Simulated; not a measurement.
## Symmetry broken, then relaxed in BiTe

Theory: DFT PBE, scalar-relativistic, plane waves, PAW. Settings: plane waves to 420 eV, k-mesh 8×8×6 (Γ-centred), Gaussian smearing 0.15 eV. Spin–orbit coupling is left out, which can shift energies with elements as heavy as these. No spin polarisation. Energies are free energies at this smearing, counted from the undisturbed cell; pressure is positive in compression.

The undisturbed cell (relaxed at this level; it needn't be the usual structure):

```
CELL_PARAMETERS angstrom
0.00000 -3.25119 -3.25119
0.00000 3.25119 -3.25119
6.50239 0.00000 0.00000
ATOMIC_POSITIONS crystal
Bi 0.50000 0.50000 0.50000
Bi 0.00000 0.00000 0.00000
Te 0.50000 0.50000 0.00000
Te 0.00000 0.00000 0.50000
```

The atoms are displaced (Å, in the unstrained cell):

| atom | ux | uy | uz |
| --- | --- | --- | --- |
| Bi1 | -0.004 | -0.008 | 0.014 |
| Bi2 | -0.020 | -0.020 | -0.009 |
| Te3 | 0.012 | 0.011 | -0.004 |
| Te4 | 0.012 | 0.018 | -0.002 |

The atoms are then relaxed in that fixed cell.

Task: Does the relaxation return to the undisturbed structure?

Result: No. It ends 1.1 meV/atom below it, nearly level but in another symmetry or volume. The disturbance itself cost 1.0 meV/atom. The final space group reads Pmmn (tolerance 0.05 Å) and the volume changes by 0.00 %.

Final structure:

```
Bi Te
1.0
     0.00000   -3.25119   -3.25119
     0.00000    3.25119   -3.25119
     6.50239    0.00000    0.00000
Bi Te
2 2
Direct
  0.50050 0.51664 0.49992
  0.99954 0.98335 0.99995
  0.49929 0.46561 0.99987
  0.00067 0.03440 0.50027
```

The relaxation, step by step (energy from the first step):

| step | ΔE (meV/atom) | largest force component (eV/Å) | pressure (GPa) |
| --- | --- | --- | --- |
| 1 | 0.0 | 0.081 | n/a |
| 2 | -1.0 | 0.015 | n/a |
| 3 | -1.0 | 0.008 | n/a |
| 4 | -0.6 | 0.096 | n/a |
| 5 | -1.1 | 0.017 | n/a |
| 6 | -1.3 | 0.025 | n/a |
| 7 | -1.4 | 0.036 | n/a |
| 8 | -1.7 | 0.026 | n/a |
| 9 | -1.3 | 0.052 | n/a |
| 10 | -2.0 | 0.014 | n/a |
| 11 | -1.6 | 0.047 | n/a |
| 12 | -2.1 | 0.004 | n/a |

Frames along the relaxation (Å, eV/Å):

```xyz
4
Lattice="0.000 -3.251 -3.251 0.000 3.251 -3.251 6.502 0.000 0.000" Properties=species:S:1:pos:R:3:forces:R:3 pbc="T T T" step=1
Bi    3.247   -0.008   -3.237    0.038    0.064   -0.035
Bi   -0.020    3.231   -3.260    0.075    0.081    0.006
Te    0.012    0.011   -3.255   -0.052   -0.078    0.005
Te    3.263    0.018   -0.002   -0.062   -0.068    0.024
4
Lattice="0.000 -3.251 -3.251 0.000 3.251 -3.251 6.502 0.000 0.000" Properties=species:S:1:pos:R:3:forces:R:3 pbc="T T T" step=2
Bi    3.248    0.000   -3.252    0.011    0.009   -0.005
Bi   -0.002    3.247   -3.250    0.013    0.013    0.001
Te   -0.002    0.000   -3.246   -0.009   -0.012    0.003
Te    3.258    0.004   -0.006   -0.015   -0.009    0.001
4
Lattice="0.000 -3.251 -3.251 0.000 3.251 -3.251 6.502 0.000 0.000" Properties=species:S:1:pos:R:3:forces:R:3 pbc="T T T" step=3
Bi    3.251    0.002   -3.260    0.004    0.000    0.001
Bi    0.000    3.249   -3.242    0.001    0.002   -0.002
Te    0.003   -0.004   -3.231   -0.005   -0.003    0.008
Te    3.249    0.004   -0.020    0.000    0.001   -0.008
4
Lattice="0.000 -3.251 -3.251 0.000 3.251 -3.251 6.502 0.000 0.000" Properties=species:S:1:pos:R:3:forces:R:3 pbc="T T T" step=4
Bi    3.259    0.019   -3.332   -0.015   -0.043    0.035
Bi    0.013    3.249   -3.174   -0.083   -0.044   -0.017
Te    0.030   -0.035   -3.114    0.002    0.038   -0.005
Te    3.199    0.018   -0.134    0.096    0.049   -0.013
4
Lattice="0.000 -3.251 -3.251 0.000 3.251 -3.251 6.502 0.000 0.000" Properties=species:S:1:pos:R:3:forces:R:3 pbc="T T T" step=5
Bi    3.252    0.006   -3.273    0.000   -0.007    0.009
Bi    0.002    3.247   -3.230   -0.011   -0.004   -0.007
Te    0.005   -0.010   -3.211   -0.001    0.001    0.015
Te    3.243    0.008   -0.040    0.012    0.009   -0.017
4
Lattice="0.000 -3.251 -3.251 0.000 3.251 -3.251 6.502 0.000 0.000" Properties=species:S:1:pos:R:3:forces:R:3 pbc="T T T" step=6
Bi    3.254    0.011   -3.288   -0.004   -0.014    0.015
Bi    0.003    3.245   -3.215   -0.022   -0.009   -0.010
Te    0.010   -0.019   -3.184    0.001    0.005    0.019
Te    3.236    0.014   -0.067    0.025    0.018   -0.024
4
Lattice="0.000 -3.251 -3.251 0.000 3.251 -3.251 6.502 0.000 0.000" Properties=species:S:1:pos:R:3:forces:R:3 pbc="T T T" step=7
Bi    3.254    0.016   -3.302   -0.005   -0.020    0.017
Bi    0.005    3.241   -3.202   -0.031   -0.012   -0.011
Te    0.012   -0.029   -3.158    0.001    0.007    0.016
Te    3.231    0.022   -0.092    0.036    0.026   -0.022
4
Lattice="0.000 -3.251 -3.251 0.000 3.251 -3.251 6.502 0.000 0.000" Properties=species:S:1:pos:R:3:forces:R:3 pbc="T T T" step=8
Bi    3.253    0.027   -3.306   -0.003   -0.015    0.011
Bi    0.004    3.228   -3.198   -0.023   -0.008   -0.006
Te    0.008   -0.054   -3.146    0.000   -0.003    0.010
Te    3.238    0.050   -0.104    0.026    0.025   -0.014
4
Lattice="0.000 -3.251 -3.251 0.000 3.251 -3.251 6.502 0.000 0.000" Properties=species:S:1:pos:R:3:forces:R:3 pbc="T T T" step=9
Bi    3.254    0.056   -3.339   -0.004   -0.032   -0.004
Bi    0.006    3.202   -3.165   -0.034   -0.004    0.012
Te    0.010   -0.100   -3.079   -0.004    0.010   -0.052
Te    3.233    0.093   -0.170    0.042    0.026    0.045
4
Lattice="0.000 -3.251 -3.251 0.000 3.251 -3.251 6.502 0.000 0.000" Properties=species:S:1:pos:R:3:forces:R:3 pbc="T T T" step=10
Bi    3.252    0.044   -3.308   -0.002   -0.006    0.004
Bi    0.002    3.210   -3.195   -0.010   -0.004   -0.002
Te    0.003   -0.090   -3.138    0.000   -0.005    0.002
Te    3.246    0.089   -0.112    0.012    0.014   -0.004
4
Lattice="0.000 -3.251 -3.251 0.000 3.251 -3.251 6.502 0.000 0.000" Properties=species:S:1:pos:R:3:forces:R:3 pbc="T T T" step=11
Bi    3.250    0.080   -3.308    0.001    0.013   -0.005
Bi   -0.001    3.169   -3.194    0.009   -0.005    0.003
Te   -0.005   -0.160   -3.132    0.004    0.038   -0.011
Te    3.259    0.162   -0.120   -0.014   -0.047    0.013
4
Lattice="0.000 -3.251 -3.251 0.000 3.251 -3.251 6.502 0.000 0.000" Properties=species:S:1:pos:R:3:forces:R:3 pbc="T T T" step=12
Bi    3.251    0.052   -3.307    0.001    0.002    0.000
Bi    0.000    3.199   -3.196    0.003   -0.001    0.000
Te   -0.001   -0.109   -3.137    0.000   -0.001   -0.001
Te    3.253    0.110   -0.114   -0.004    0.000    0.001
```

Wall times with 4 atoms in the input, where recorded: PBE single point (2 runs), 23 to 49 s each on 1 to 2 threads; PBE relaxation, 8 min on 2 threads. They ran on AMD EPYC (Zen 3) or Arm Neoverse V2. Launch command of the longest: `dft run input.yaml --threads 2 --pin off --max-ram 5120MiB --backend cpu --events-out ev --progress --plain --runs-dir out`. This isn't a like-for-like benchmark. The hosts were shared, and the program was a development build.
